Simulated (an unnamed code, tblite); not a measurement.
## A script for Al₃GaN₄ (GFN2-xTB)

These are simulated results from tblite 0.8.0, not measurements. The cell began as a database structure and was relaxed with r2SCAN in plane waves (unnamed code). It may be hypothetical. All runs are without spin polarisation.

The symmetry is P-43m (No. 215, cubic); a = 4.401 Å in the conventional setting, 10.66 Å³ an atom. Al is surrounded by 4 N at 1.89 Å; Ga is surrounded by 4 N at 1.95 Å; N is surrounded by 3 Al at 1.89 Å and 1 Ga at 1.95 Å.

tblite solves periodic systems at the zone centre alone, so the script builds a cluster of 2×2×2 conventional cells (64 atoms), which folds in a coarse mesh of k points.

Input script:

```python
import json
from ase import Atoms
from ase.build import make_supercell
from ase.units import Bohr, GPa, Hartree
from tblite.interface import Calculator

atoms = Atoms(['Al', 'Al', 'Al', 'Ga', 'N', 'N', 'N', 'N'],
              cell=[[4.40123973, 0.0, 0.0], [0.0, 4.40123973, 0.0], [0.0, 0.0, 4.40123973]],
              scaled_positions=[[0.5, 0.5, 0.0], [0.5, 0.0, 0.5], [0.0, 0.5, 0.5], [0.0, 0.0, 0.0], [0.744460075, 0.744460075, 0.255539925], [0.744460075, 0.255539925, 0.744460075], [0.255539925, 0.744460075, 0.744460075], [0.255539925, 0.255539925, 0.255539925]],
              pbc=True)
cluster = make_supercell(atoms, [[2, 0, 0], [0, 2, 0], [0, 0, 2]])
calc = Calculator('GFN2-xTB', cluster.numbers, cluster.positions / Bohr, lattice=cluster.cell[:] / Bohr, periodic=cluster.pbc)
calc.set('temperature', 0.02 / Hartree)
calc.set('max-iter', 150)
res = calc.singlepoint()
levels = res.get('orbital-energies') * Hartree
nv = round(res.get('orbital-occupations').sum() / 2)
cells = len(cluster) // len(atoms)
out = {'energy_per_cell': res.get('energy') * Hartree / cells, 'homo': levels[nv - 1], 'lumo': levels[nv],
       'stress': (-res.get('virial') * Hartree / cluster.get_volume() / GPa).tolist(), 'charges': res.get('charges')[:len(atoms)].tolist(), 'electrons': 2 * nv / cells}
json.dump(out, open('results.json', 'w'))
for key, value in out.items():
    print(key, value)
```

Command: `python run.py`.

The log:

```
------------------------------------------------------------
  cycle        total energy    energy error   density error
------------------------------------------------------------
      1     -122.2714396542  -1.2321640E+02   4.6777477E-01
      2     -130.3434655532  -8.0720259E+00   3.3464973E-01
      3     -131.8487427386  -1.5052772E+00   1.8211474E-01
      4     -131.5976981197   2.5104462E-01   1.8341287E-01
      5     -132.0249956882  -4.2729757E-01   1.0660537E-01
      6     -132.2317411347  -2.0674545E-01   4.1553879E-02
      7     -132.2370861866  -5.3450519E-03   2.6638862E-02
      8     -132.2177623518   1.9323835E-02   1.9740714E-02
      9     -132.2370281971  -1.9265845E-02   1.1554583E-02
     10     -132.2469165329  -9.8883358E-03   2.2987880E-03
     11     -132.2469403344  -2.3801573E-05   2.2271813E-03
     12     -132.2470051244  -6.4789993E-05   2.0288576E-03
     13     -132.2473157802  -3.1065574E-04   2.7091709E-04
     14     -132.2473204469  -4.6666907E-06   1.0464817E-04
     15     -132.2473210760  -6.2909049E-07   5.5902414E-05
     16     -132.2473213214  -2.4541313E-07   9.6888542E-06
------------------------------------------------------------

energy_per_cell -449.82911389557967
homo -12.863029806149658
lumo -10.144827512421047
stress [[-5.90975698686169, -1.3634218994174368e-05, -1.3634218831911481e-05], [-1.3634218993891433e-05, -5.909756986862489, -1.3634218896233523e-05], [-1.363421883159355e-05, -1.3634218895877648e-05, -5.909756986860843]]
charges [0.5068430736862677, 0.5068430736878333, 0.5068430736870417, -0.3011385437208445, -0.30477469918044475, -0.3047746991806317, -0.3047746991804303, -0.3048205594456248]
electrons 32.0
```

The cycle table is in hartree for the whole cluster, and the lines after it are in eV (the energy for one cell). The printed stress is in GPa and positive in compression, and the pressure is its mean diagonal.

GFN2-xTB gives a gap of 2.72 eV. On the same cell, plane-wave PBE (unnamed code, 6×6×6 k points and the special points) gives a gap of 3.45 eV and r2SCAN a gap of 4.00 eV; on shared hosts these took about 6 and 16 core-seconds on the 8-atom cell. Semilocal gaps usually lie below measured ones. xTB was fitted to molecules, so gaps, charges and pressures of solids can be far off, and the gap also depends on the size of the cluster.

The same script was run on cells scaled at fixed shape and fractional coordinates:

| volume (Å³/atom) | energy (meV/atom) | pressure (GPa, positive in compression) | gap (eV) |
| --- | --- | --- | --- |
| 9.38 | 38.9 | 18.55 | 3.30 |
| 10.02 | -4.9 | 3.98 | 3.05 |
| 10.66 | 0.0 | -5.91 | 2.72 |
| 11.30 | 38.0 | -12.84 | 2.42 |
| 11.94 | 98.8 | -17.54 | 2.16 |

A Birch-Murnaghan fit puts the minimum at 10.25 Å³/atom, 3.8 % below the given cell, with a bulk modulus of 168 GPa at fixed shape.

xTB was fitted mostly to molecules, and a small cluster samples few k points, so gaps, pressures and kinks along a curve can be far from a solid's.

Spin-orbit coupling is left out.
